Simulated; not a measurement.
# CoTe2 (Mattagamite) (Pnnm): a series of runs

The runs below take CoTe2 (Mattagamite) through band structure, with RPBE, revPBE.

Program: an electronic-structure code. These are calculated values, not measurements. Logs are shortened: lines on timing, memory, paths and dates and some standing lists are left out, and cuts for length are marked.

**1. Starting point**

The structure is orthorhombic, space group Pnnm (No. 58). The conventional cell has a = 5.301 Å, b = 6.298 Å, c = 3.882 Å, α = 90.00°, β = 90.00°, γ = 90.00°. Around Te (site symmetry m) lie 3 Co at 2.55 to 2.60 Å and 1 Te at 2.92 Å. Co (site symmetry 2/m) has 6 Te at 2.55 to 2.60 Å as nearest neighbours.

**2. Band structure, RPBE, collinear spin, ferromagnetic start**

Input file input.yaml:

```yaml
crystal:
  lattice:
    - [5.301, 0.0, 0.0]
    - [0.0, 6.298, 0.0]
    - [0.0, 0.0, 3.882]
  atoms:
    - { symbol: Te, position: [0.72, 0.14, 0.5] }
    - { symbol: Te, position: [0.78, 0.64, 0.0] }
    - { symbol: Te, position: [0.28, 0.86, 0.5] }
    - { symbol: Te, position: [0.22, 0.36, 0.0] }
    - { symbol: Co, position: [0.5, 0.5, 0.5], spin: 2.0 }
    - { symbol: Co, position: [0.0, 0.0, 0.0], spin: 2.0 }
hamiltonian:
  xc: rpbe
  pseudopotentials: { kind: paw }
magnetization:
  spin_polarized: true
kpoints:
  mp_grid: { grid: [5, 4, 7] }
  band_path:
    path:
      - [[0.0, 0.0, 0.0], [0.0, 0.0, 0.5], [0.5, 0.0, 0.5], [0.5, 0.0, 0.0], [0.0, 0.0, 0.0], [0.0, 0.5, 0.0], [0.0, 0.5, 0.5], [0.5, 0.5, 0.5], [0.5, 0.5, 0.0], [0.0, 0.5, 0.0]]
      - [[0.5, 0.0, 0.0], [0.5, 0.5, 0.0]]
      - [[0.0, 0.5, 0.5], [0.0, 0.0, 0.5]]
      - [[0.5, 0.0, 0.5], [0.5, 0.5, 0.5]]
    npoints: 14
scf:
  occupations: { method: fermi_dirac, width: 0.05 }
  n_extra_bands: 15
output:
  forces: true
  stress: true
  eigenvalues: true
  fatbands: true
```

Potentials or basis: built-in PAW.

The run is started by

```console
$ dft run input.yaml --threads 2 --pin off --max-ram 5632MiB --backend cpu --events-out ev --progress --plain --runs-dir out
```

What it wrote:

```text
Warning: RAYON_NUM_THREADS=2 ignored (pool sized by the plan → 2); use --threads N
scf.n_extra_bands = 15 over 49 filled bands (N_el = 98.0): the run solves 64 bands
Engine: dft, x86_64-unknown-linux-gnu
Pseudopotentials: kind: paw
Pseudopotential: Te, paw, valence charge 16, recommended cutoff 420 eV (normal), Te.paw
Pseudopotential: Co, paw, valence charge 17, recommended cutoff 420 eV (normal), Co.paw
Functional definition: RPBE
  parameter kappa = 0.804
  parameter beta = 0.06672455060314922
  exchange = rpbe_x(kappa = kappa, mu = beta*pi^2/3)
  correlation = pbe_c(beta = beta)
Crystal: 6 atoms, lattice volume = 129.603 Å³
Basis set: ecut = 420 eV, 2557 PW (Γ), exchange–correlation on 72×90×54 points (8 copies of the dense FFT grid, shifted against one another)
Bands: 64, of which v1, the nominal top of the filled ones, is band 49 counted from 1 (48 counted from 0)
Symmetry: 8 space group operations
Space group: Pnnm (ITA 58), of the structure as read, at distance tolerance 5.1e-5 Å
Magnetic group: BNS 58.393 (UNI 491), of the structure as read, at distance tolerance 5.1e-5 Å
k-points: 36 of 140
Non-local potential: Te, projectors of the file, l = 0: 2, l = 1: 2, l = 2: 2, l = 3: 2
Non-local potential: Co, projectors of the file, l = 0: 3, l = 1: 2, l = 2: 3, l = 3: 1
PAW form: soft (Blöchl's): semilocal exchange-correlation on the pseudo side does not see the compensation charge
PAW frozen core: Te, regenerated for the run's functional, and the local potential with it (the file was generated under x = pbe(κ = 0.804, μ = 0.2195149727645171), c = pbe(β = 0.06672455060314922))
PAW frozen core: Co, regenerated for the run's functional, and the local potential with it (the file was generated under x = pbe(κ = 0.804, μ = 0.2195149727645171), c = pbe(β = 0.06672455060314922))
PAW one-centre angular grid: Te, 590 points (default); XC on 64 Gauss nodes
PAW one-centre angular grid: Co, 590 points (default); XC on 64 Gauss nodes
Initial density: superposition of atomic densities (chi_scale 0.1, normalization cell)
Starting moments: Σ|m| = 4 μB on 2 of 6 sites
Initial wavefunctions: pseudopotential atomic-orbital guess
Functional: x = rpbe, c = pbe(β = 0.06672455060314922)
SCF iter   1: F=—  HF=-38214.648159 eV  |F-HF|=—  |Δ(HF+E_count)|=         —  Δρ=6.86e-2 (↑4.14e-2 ↓6.86e-2)  dr2=3.74e0  dr2_m=3.24e0  M=1.790 μB ∫|m|=2.118 μB  β_m=0.30  ethr=3.10e-3  ⟨swp⟩=6.9  Hψ=18264  notcnv=0  defer=106
Mixer restart at iter 1: flushing history
preconditioner: auto → Kerker (q_TF=auto, 2.604 Å⁻¹)  [metal: Δε(μ)=0.029 eV  Ē_g=9.311 eV  σ=0.050 eV  W_gap=0.14  n_scr=42 (ndim 8)  ℏωp=21.1 eV  f_vac=0.000  D(μ)=2.08/eV (n_scr^D=10)]
spin=Collinear: Kerker preconditioning applied to the charge; magnetization (m = ρ↑ − ρ↓) channel mixes plain (no charge-response kernel on spin).
SCF iter   2: F=—  HF=-38216.477298 eV  |F-HF|=—  |Δ(HF+E_count)|=    1.83e0  Δρ=5.32e-2 (↑3.36e-2 ↓5.32e-2)  dr2=2.92e0  dr2_m=1.99e0  M=1.710 μB ∫|m|=1.990 μB  β_m=0.60  ethr=3.10e-3  ⟨swp⟩=2.0  Hψ=5911  notcnv=0  defer=420
SCF iter   3: F=—  HF=-38218.095219 eV  |F-HF|=—  |Δ(HF+E_count)|=    1.62e0  Δρ=1.48e-2 (↑7.22e-3 ↓1.48e-2)  dr2=6.07e-1  dr2_m=1.06e-1  M=1.197 μB ∫|m|=1.402 μB  β_m=0.71  ethr=2.98e-3  ⟨swp⟩=3.0  Hψ=7044  notcnv=0  defer=422
SCF iter   4: F=—  HF=-38217.650523 eV  |F-HF|=—  |Δ(HF+E_count)|=   4.45e-1  Δρ=2.67e-2 (↑1.75e-2 ↓2.67e-2)  dr2=1.57e0  dr2_m=2.97e-2  M=1.151 μB ∫|m|=1.314 μB  β_m=0.56  ethr=6.20e-4  ⟨swp⟩=3.2  Hψ=7842  notcnv=0  defer=418  recentre
SCF iter   5: F=—  HF=-38217.977643 eV  |F-HF|=—  |Δ(HF+E_count)|=   3.27e-1  Δρ=6.56e-3 (↑6.56e-3 ↓5.47e-3)  dr2=9.33e-2  dr2_m=7.37e-4  M=1.238 μB ∫|m|=1.420 μB  β_m=0.78  ethr=6.20e-4  ⟨swp⟩=3.1  Hψ=7237  notcnv=0  defer=405
SCF iter   6: F=—  HF=-38218.037325 eV  |F-HF|=—  |Δ(HF+E_count)|=   5.97e-2  Δρ=2.66e-3 (↑2.66e-3 ↓2.25e-3)  dr2=2.13e-2  dr2_m=2.62e-4  M=1.330 μB ∫|m|=1.520 μB  β_m=0.86  ethr=9.52e-5  ⟨swp⟩=2.0  Hψ=8869  notcnv=0  defer=405
SCF iter   7: F=—  HF=-38218.056588 eV  |F-HF|=—  |Δ(HF+E_count)|=   1.93e-2  Δρ=7.46e-4 (↑6.01e-4 ↓7.46e-4)  dr2=3.24e-3  dr2_m=1.27e-4  M=1.385 μB ∫|m|=1.578 μB  β_m=0.93  ethr=2.17e-5  ⟨swp⟩=2.0  Hψ=8806  notcnv=0  defer=405
SCF iter   8: F=—  HF=-38218.059252 eV  |F-HF|=—  |Δ(HF+E_count)|=   2.66e-3  Δρ=6.89e-4 (↑5.26e-4 ↓6.89e-4)  dr2=1.61e-4  dr2_m=4.15e-4  M=1.434 μB ∫|m|=1.632 μB  β_m=0.96  ethr=3.31e-6  ⟨swp⟩=2.0  Hψ=8501  notcnv=0  defer=405
SCF iter   9: F=—  HF=-38218.059463 eV  |F-HF|=—  |Δ(HF+E_count)|=   2.11e-4  Δρ=4.08e-4 (↑4.08e-4 ↓1.64e-4)  dr2=1.01e-4  dr2_m=9.19e-5  M=1.459 μB ∫|m|=1.662 μB  β_m=0.98  ethr=1.64e-7  ⟨swp⟩=2.0  Hψ=8216  notcnv=0  defer=405
SCF iter  10: F=—  HF=-38218.059455 eV  |F-HF|=—  |Δ(HF+E_count)|=   7.81e-6  Δρ=2.22e-4 (↑7.09e-5 ↓2.22e-4)  dr2=9.05e-5  dr2_m=7.68e-6  M=1.478 μB ∫|m|=1.685 μB  β_m=0.91  ethr=1.03e-7  ⟨swp⟩=2.1  Hψ=6484  notcnv=0  defer=400
SCF iter  11: F=—  HF=-38218.059451 eV  |F-HF|=—  |Δ(HF+E_count)|=   3.89e-6  Δρ=8.86e-5 (↑2.73e-5 ↓8.86e-5)  dr2=1.54e-5  dr2_m=1.18e-6  M=1.475 μB ∫|m|=1.681 μB  β_m=0.91  ethr=9.24e-8  ⟨swp⟩=2.0  Hψ=5790  notcnv=0  defer=400
SCF iter  12: F=—  HF=-38218.059452 eV  |F-HF|=—  |Δ(HF+E_count)|=   9.38e-7  Δρ=3.78e-5 (↑5.85e-6 ↓3.78e-5)  dr2=1.22e-6  dr2_m=5.40e-7  M=1.475 μB ∫|m|=1.681 μB  β_m=0.96  ethr=1.57e-8  ⟨swp⟩=2.0  Hψ=5220  notcnv=0  defer=398
SCF iter  13: F=—  HF=-38218.059452 eV  |F-HF|=—  |Δ(HF+E_count)|=   3.22e-8  Δρ=3.82e-6 (↑3.03e-6 ↓3.82e-6)  dr2=5.65e-8  dr2_m=2.55e-10  M=1.476 μB ∫|m|=1.682 μB  β_m=0.98  ethr=1.24e-9  ⟨swp⟩=2.0  Hψ=5383  notcnv=0  defer=398
SCF iter  14: F=—  HF=-38218.059452 eV  |F-HF|=—  |Δ(HF+E_count)|=   1.57e-8  Δρ=7.28e-6 (↑3.73e-6 ↓7.28e-6)  dr2=1.33e-7  dr2_m=3.93e-9  M=1.476 μB ∫|m|=1.682 μB  β_m=0.99  ethr=5.76e-11  ⟨swp⟩=1.8  Hψ=4836  notcnv=0  defer=398
SCF iter  15: F=-38218.059452 eV  HF=-38218.059452 eV  |F-HF|=2.84e-8  |Δ(HF+E_count)|=   5.63e-9  Δρ=3.57e-6 (↑1.82e-6 ↓3.57e-6)  dr2=3.20e-8  dr2_m=9.41e-10  M=1.476 μB ∫|m|=1.682 μB  ethr=5.76e-11  ⟨swp⟩=10.2  Hψ=20911  notcnv=0
SCF 1 converged in 15 iterations: F = -38218.059452 eV  dr2 = 3.20e-8
NSCF: frozen V_eff on 172 k-points
SCF converged after 15 iterations
Magnetization: 1.4760 μB (49.7380 up, 48.2620 down)
Absolute magnetization: 1.6814 μB (∫|ρ↑−ρ↓|, with the PAW one-centre terms)
Spin contamination: 0.0528 ħ² per cell (⟨S²⟩ above its minimum at these occupations)
Per-site moments (μB) at R_I (Å): [(0.011187942614186838, 1.051723552000269), (0.011187942614186819, 1.0517235520002688), (0.01118794261418652, 1.0517235520002686), (0.011187942614187, 1.051723552000269), (0.7062913473846132, 1.0517235520002686), (0.7062913473846134, 1.0517235520002688)]
Free energy (F): -38218.059452 eV
Harris-Foulkes:  -38218.059452 eV  (|F-HF|=2.84e-8)
Internal energy: -38218.027314 eV  (E = F + TS)
E sigma→0 (E₀):  -38218.043383 eV
Entropy (-TS):   -0.032139 eV (-5.356 meV/atom)
Fermi energy:    13.732415 eV
--- Per-component energies (eV) ---
  E_band       = -1443.532993
  E_kinetic    = 1633.387662
  E_local      = -11607.945497  (includes V_loc(G=0)·N_el)
  E_nonlocal   = -326.961455
  E_hartree    = 6096.580064
  E_xc         = -817.019474
  E_vxc        = -827.993271  (∫ρ·V_xc dr)
  E_paw        = -21732.781735  (= ΣΔE_a)
  E_vpaw       = -2507.198542  (= ΣTr[D̂ρ^β])
  E_aug_tail   = -0.000552  (compensation charges beyond the density's cutoff)
  E_ewald      = -11463.037749
  E_core_change = -0.248577  (= ΣΔE_core)
  E_smearing   = -0.032139  (= −TS)
  E_closure    = 0.000000  (closes the sum)
  Σ components = -38218.059452   (vs F -38218.059452, Δ=0.00e0)
--- Forces (eV/Å), atoms counted from 1 ---
  atom   1  Te     0.27748097    -0.11544433     0.00000000
  atom   2  Te    -0.27748097    -0.11544433     0.00000000
  atom   3  Te    -0.27748097     0.11544433     0.00000000
  atom   4  Te     0.27748097     0.11544433     0.00000000
  atom   5  Co     0.00000000     0.00000000     0.00000000
  atom   6  Co     0.00000000    -0.00000000     0.00000000
  max |Σ_I F_I| component: 5.55e-17 eV/Å
--- Stress (GPa, compression-positive) ---
        4.327861       0.000000      -0.000000
        0.000000       4.501168      -0.000000
       -0.000000      -0.000000       4.263092
  P = ⅓ Tr σ = 4.3640 GPa (43.640 kbar)
--- Band table (eV; the first three rows and the last of 72) ---
  k-point 0 ↑: bands = ["-81.7865", "-81.7865", "-45.1166", "-45.1165", "-45.0007", "-45.0007", "-44.9536", "-44.9535", "-24.1137", "-24.1108", "-24.0601", "-24.0528", "-24.0464", "-24.0399", "-24.0358", "-24.0339", "-24.0323", "-24.0278", "-24.0208", "-24.0141", "-23.9604", "-23.9547", "-23.9541", "-23.9524", "-23.9486", "-23.9461", "-23.9455", "-23.9437", "-0.7552", "1.7426", "2.1886", "2.8551", "6.7292", "7.9263", "9.2868", "9.2933", "10.1874", "10.2157", "10.3156", "10.3922", "10.4048", "11.5839", "11.6999", "11.7481", "11.7568", "11.9754", "12.0972", "12.9717", "13.2261", "14.7735", "15.0573", "15.4725", "15.5332", "16.2137", "16.7265", "17.6733", "18.8403", "18.8436", "19.0773", "20.1334", "20.3949", "20.9575", "22.3113", "22.6475"]
[... 3 lines left out ...]
```

It took 64 s on 2 threads of AMD EPYC 7R13 (Zen 3), shared host; peak memory 1.4 GiB.

Results:

* Free energy: -38218.0595 eV
* Pressure: 4.4 GPa
* Largest force: 0.301 eV/Å
* Band gap on the k mesh: none (metal or under the smearing width)
* Net moment: 1.48 μB per cell
* Absolute moment: 1.68 μB per cell
* Site moments: Te +0.01; Co +0.71 μB

Forces in eV/Å, atoms in the order of the input:
```
Te   0.277 -0.115  0.000
Te  -0.277 -0.115  0.000
Te  -0.277  0.115  0.000
Te   0.277  0.115  0.000
Co   0.000  0.000  0.000
Co   0.000  0.000  0.000
```

Levels at the corners of the path, in eV from the Fermi level:
Spin up:
| point | band 46 | band 47 | band 48 | band 49 | band 50 | band 51 | band 52 | band 53 | band 54 | band 55 |
| --- | --- | --- | --- | --- | --- | --- | --- | --- | --- | --- |
| Γ | -1.76 | -1.64 | -0.76 | -0.51 | 1.04 | 1.32 | 1.74 | 1.80 | 2.48 | 2.99 |
| X | -1.81 | -1.65 | -1.65 | -0.33 | -0.33 | -0.08 | -0.08 | 0.47 | 0.47 | 3.04 |
| S | -1.81 | -1.62 | -1.62 | -0.71 | -0.71 | 1.09 | 1.09 | 1.90 | 1.90 | 5.64 |
| Y | -1.58 | -1.07 | -1.07 | 0.63 | 0.63 | 0.80 | 0.80 | 1.28 | 1.28 | 3.75 |
| Γ | -1.76 | -1.64 | -0.76 | -0.51 | 1.04 | 1.32 | 1.74 | 1.80 | 2.48 | 2.99 |
| Z | -1.76 | -1.40 | -1.40 | -0.24 | -0.24 | 1.23 | 1.23 | 1.70 | 1.70 | 4.00 |
| U | -2.21 | -1.66 | -1.66 | -1.15 | -1.15 | 0.34 | 0.34 | 1.73 | 1.73 | 3.61 |
| R | -1.63 | -1.62 | -1.62 | 0.37 | 0.37 | 0.43 | 0.43 | 0.66 | 0.66 | 4.25 |
| T | -1.51 | -1.50 | -1.50 | -0.62 | -0.62 | 0.56 | 0.56 | 1.40 | 1.40 | 3.81 |
| Z | -1.76 | -1.40 | -1.40 | -0.24 | -0.24 | 1.23 | 1.23 | 1.70 | 1.70 | 4.00 |
| Y | -1.58 | -1.07 | -1.07 | 0.63 | 0.63 | 0.80 | 0.80 | 1.28 | 1.28 | 3.75 |
| T | -1.51 | -1.50 | -1.50 | -0.62 | -0.62 | 0.56 | 0.56 | 1.40 | 1.40 | 3.81 |
| U | -2.21 | -1.66 | -1.66 | -1.15 | -1.15 | 0.34 | 0.34 | 1.73 | 1.73 | 3.61 |
| X | -1.81 | -1.65 | -1.65 | -0.33 | -0.33 | -0.08 | -0.08 | 0.47 | 0.47 | 3.04 |
| S | -1.81 | -1.62 | -1.62 | -0.71 | -0.71 | 1.09 | 1.09 | 1.90 | 1.90 | 5.64 |
| R | -1.63 | -1.62 | -1.62 | 0.37 | 0.37 | 0.43 | 0.43 | 0.66 | 0.66 | 4.25 |
Spin down:
| point | band 46 | band 47 | band 48 | band 49 | band 50 | band 51 |
| --- | --- | --- | --- | --- | --- | --- |
| Γ | -1.33 | -1.01 | -0.51 | 0.00 | 1.09 | 1.83 |
| X | -1.33 | -1.24 | -1.24 | 0.32 | 0.32 | 0.53 |
| S | -1.23 | -1.16 | -1.16 | 0.08 | 0.08 | 1.13 |
| Y | -1.28 | -0.72 | -0.72 | 0.78 | 0.78 | 1.27 |
| Γ | -1.33 | -1.01 | -0.51 | 0.00 | 1.09 | 1.83 |
| Z | -1.31 | -0.97 | -0.97 | 0.16 | 0.16 | 1.51 |
| U | -1.74 | -1.24 | -1.24 | -0.24 | -0.24 | 0.81 |
| R | -1.22 | -1.20 | -1.20 | 0.53 | 0.53 | 0.94 |
| T | -1.50 | -1.41 | -1.41 | 0.01 | 0.01 | 1.14 |
| Z | -1.31 | -0.97 | -0.97 | 0.16 | 0.16 | 1.51 |
| Y | -1.28 | -0.72 | -0.72 | 0.78 | 0.78 | 1.27 |
| T | -1.50 | -1.41 | -1.41 | 0.01 | 0.01 | 1.14 |
| U | -1.74 | -1.24 | -1.24 | -0.24 | -0.24 | 0.81 |
| X | -1.33 | -1.24 | -1.24 | 0.32 | 0.32 | 0.53 |
| S | -1.23 | -1.16 | -1.16 | 0.08 | 0.08 | 1.13 |
| R | -1.22 | -1.20 | -1.20 | 0.53 | 0.53 | 0.94 |

Caveat: spin-orbit coupling is left out, which moves the levels of the heavy elements; the PAW data sets come from PBE, with cores solved anew for the run's functional, which leaves a small shift of forces and pressure.

**3. Band structure, revPBE, collinear spin, ferromagnetic start**

Changes to input.yaml since step 2:

```diff
@@ -13,3 +13,3 @@
 hamiltonian:
-  xc: rpbe
+  xc: revpbe
   pseudopotentials: { kind: paw }
```

Potentials or basis: built-in PAW.

The run is started by

```console
$ dft run input.yaml --threads 2 --pin off --max-ram 5632MiB --backend cpu --events-out ev --progress --plain --runs-dir out
```

Wall time 66 s (2 threads of AMD EPYC 7R13 (Zen 3), shared host); peak memory 1.4 GiB.

It converged, with:

* Free energy: -38205.1117 eV
* Pressure: 3.7 GPa
* Largest force: 0.313 eV/Å
* Band gap on the k mesh: none (metal or under the smearing width)
* Net moment: 1.40 μB per cell
* Absolute moment: 1.59 μB per cell
* Site moments: Te +0.01; Co +0.67 μB

Forces in eV/Å, atoms in the order of the input:
```
Te   0.294 -0.107  0.000
Te  -0.294 -0.107  0.000
Te  -0.294  0.107  0.000
Te   0.294  0.107  0.000
Co   0.000  0.000  0.000
Co   0.000  0.000  0.000
```

Stress tensor (GPa, compression positive):
```
3.69 0.00 0.00
0.00 3.76 0.00
0.00 0.00 3.57
```

Levels at the corners of the path, in eV from the Fermi level:
Spin up:
| point | band 46 | band 47 | band 48 | band 49 | band 50 | band 51 | band 52 | band 53 | band 54 | band 55 |
| --- | --- | --- | --- | --- | --- | --- | --- | --- | --- | --- |
| Γ | -1.73 | -1.61 | -0.73 | -0.50 | 1.04 | 1.35 | 1.76 | 1.82 | 2.48 | 3.00 |
| X | -1.79 | -1.63 | -1.63 | -0.30 | -0.30 | -0.06 | -0.06 | 0.49 | 0.49 | 3.04 |
| S | -1.78 | -1.60 | -1.60 | -0.68 | -0.68 | 1.09 | 1.09 | 1.92 | 1.92 | 5.65 |
| Y | -1.57 | -1.05 | -1.05 | 0.64 | 0.64 | 0.82 | 0.82 | 1.29 | 1.29 | 3.75 |
| Γ | -1.73 | -1.61 | -0.73 | -0.50 | 1.04 | 1.35 | 1.76 | 1.82 | 2.48 | 3.00 |
| Z | -1.73 | -1.38 | -1.38 | -0.23 | -0.23 | 1.24 | 1.24 | 1.72 | 1.72 | 4.01 |
| U | -2.19 | -1.63 | -1.63 | -1.11 | -1.11 | 0.35 | 0.35 | 1.74 | 1.74 | 3.62 |
| R | -1.61 | -1.60 | -1.60 | 0.38 | 0.38 | 0.45 | 0.45 | 0.68 | 0.68 | 4.25 |
| T | -1.51 | -1.49 | -1.49 | -0.59 | -0.59 | 0.58 | 0.58 | 1.41 | 1.41 | 3.81 |
| Z | -1.73 | -1.38 | -1.38 | -0.23 | -0.23 | 1.24 | 1.24 | 1.72 | 1.72 | 4.01 |
| Y | -1.57 | -1.05 | -1.05 | 0.64 | 0.64 | 0.82 | 0.82 | 1.29 | 1.29 | 3.75 |
| T | -1.51 | -1.49 | -1.49 | -0.59 | -0.59 | 0.58 | 0.58 | 1.41 | 1.41 | 3.81 |
| U | -2.19 | -1.63 | -1.63 | -1.11 | -1.11 | 0.35 | 0.35 | 1.74 | 1.74 | 3.62 |
| X | -1.79 | -1.63 | -1.63 | -0.30 | -0.30 | -0.06 | -0.06 | 0.49 | 0.49 | 3.04 |
| S | -1.78 | -1.60 | -1.60 | -0.68 | -0.68 | 1.09 | 1.09 | 1.92 | 1.92 | 5.65 |
| R | -1.61 | -1.60 | -1.60 | 0.38 | 0.38 | 0.45 | 0.45 | 0.68 | 0.68 | 4.25 |
Spin down:
```tsv
point	band 44	band 45	band 46	band 47	band 48	band 49	band 50	band 51	band 52	band 53
Γ	-1.42	-1.42	-1.33	-1.02	-0.50	-0.02	1.09	1.82	2.16	2.25
X	-1.90	-1.33	-1.33	-1.23	-1.23	0.31	0.31	0.52	0.52	0.85
S	-1.49	-1.23	-1.23	-1.16	-1.16	0.06	0.06	1.13	1.13	2.34
Y	-1.37	-1.28	-1.28	-0.72	-0.72	0.78	0.78	1.26	1.26	1.69
Γ	-1.42	-1.42	-1.33	-1.02	-0.50	-0.02	1.09	1.82	2.16	2.25
Z	-1.48	-1.31	-1.31	-0.97	-0.97	0.15	0.15	1.50	1.50	2.09
U	-2.14	-1.74	-1.74	-1.23	-1.23	-0.26	-0.26	0.80	0.80	2.05
R	-1.81	-1.22	-1.22	-1.20	-1.20	0.53	0.53	0.93	0.93	1.25
T	-1.51	-1.50	-1.50	-1.42	-1.42	-0.01	-0.01	1.13	1.13	1.68
Z	-1.48	-1.31	-1.31	-0.97	-0.97	0.15	0.15	1.50	1.50	2.09
Y	-1.37	-1.28	-1.28	-0.72	-0.72	0.78	0.78	1.26	1.26	1.69
T	-1.51	-1.50	-1.50	-1.42	-1.42	-0.01	-0.01	1.13	1.13	1.68
U	-2.14	-1.74	-1.74	-1.23	-1.23	-0.26	-0.26	0.80	0.80	2.05
X	-1.90	-1.33	-1.33	-1.23	-1.23	0.31	0.31	0.52	0.52	0.85
S	-1.49	-1.23	-1.23	-1.16	-1.16	0.06	0.06	1.13	1.13	2.34
R	-1.81	-1.22	-1.22	-1.20	-1.20	0.53	0.53	0.93	0.93	1.25
```

Caveat: spin-orbit coupling is left out, which moves the levels of the heavy elements; the PAW data sets come from PBE, with cores solved anew for the run's functional, which leaves a small shift of forces and pressure.
